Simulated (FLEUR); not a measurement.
**AlAs under changes of volume**

One of the cells (22.675 Å³/atom); the others are scaled copies at fixed shape and fractional positions:

```
CELL_PARAMETERS angstrom
0.00000 2.83040 2.83040
2.83040 0.00000 2.83040
2.83040 2.83040 0.00000
ATOMIC_POSITIONS crystal
As 0.75000 0.75000 0.75000
Al 0.00000 0.00000 0.00000
```

```yaml
Program: FLEUR MaX-R8.1 (later development tree)
Functional: PBE
Potentials_or_basis: all-electron
Basis: FLAPW
Kmax: 5.03 1/bohr
k_mesh: 8 × 8 × 8
Occupations: fermi-dirac, width 0.05 eV
Spin: no spin polarisation
```

```csv
volume (Å³/atom),energy over the lowest point (meV/atom),gap on the mesh (eV)
21.314,50.17,1.33
21.768,30.31,1.37
22.221,15.86,1.41
22.675,6.29,1.44
23.128,1.15,1.48
23.582,0.00,1.51
24.035,?,?
```

Q: What does the run at 24.035 Å³/atom give?

A: Energy over the lowest point 2.43 meV/atom; gap on the mesh 1.54 eV.

Worked out: A Birch-Murnaghan fit of order 3 (a polynomial in V^(-2/3)) to the other rows has its minimum at 23.49 Å³/atom with B0 = V·E''(V) = 68 GPa and B' = 4.1. It gives 2.48 meV/atom at 24.035 Å³/atom, against the run's 2.43. A straight line through the other rows of the gap, of slope 1.78 eV per unit of ln V, extrapolates to 1.55 eV, against the run's 1.54.

Energies are extrapolated to zero smearing.

A mesh can miss the band edges. Spin-orbit coupling on As is left out.

Cost: 7 timed runs behind this (PBE equation of state; inputs of 2 atoms) needed 2.5 to 2.9 min of wall time each (median 2.7 min), on one thread of Arm Neoverse V2. Launch command: `inpgen -f crystal.txt -profile fastHighL; fleur_MPI`. The hosts were shared with other jobs.
